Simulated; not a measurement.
The system is HfPd.

```
Hf Pd
1.0
     3.30558    0.00000    0.00000
     0.00000    3.30558    0.00000
     0.00000    0.00000    3.30558
Hf Pd
1 1
Direct
  0.00000 0.00000 0.00000
  0.50000 0.50000 0.50000
```

The cell comes from a database or a generator and needn't be the stable form of this composition.

Program: an electronic-structure code. Alike in all runs: potentials or basis built-in PAW; cell as given; k mesh 4 × 4 × 4; cutoff (eV) 420; smearing fermi-dirac 0.05 eV; the mesh is coarse, so values aren't converged.

Task: Order these runs on this cell by their pressure, lowest first.
A. level B3LYP; spin off
B. level HSE06; spin SOC, no magnetisation
C. level HSEsol; spin off; points for each segment of the path 4

Result: C (-3.8 GPa), B (0.1 GPa), A (5.0 GPa).

Caveats: all runs use coarse meshes; the PAW data sets come from PBE, with cores solved anew for the run's functional, which leaves a small shift of forces and pressure; the thresholds are loose for stress.

Cost: 3 timed runs behind this (inputs of 2 atoms) needed 9.7 s to 1.8 min of wall time each, on 2 threads of various Arm Neoverse and Intel Xeon processors. The hosts were shared, and the program was a development build.
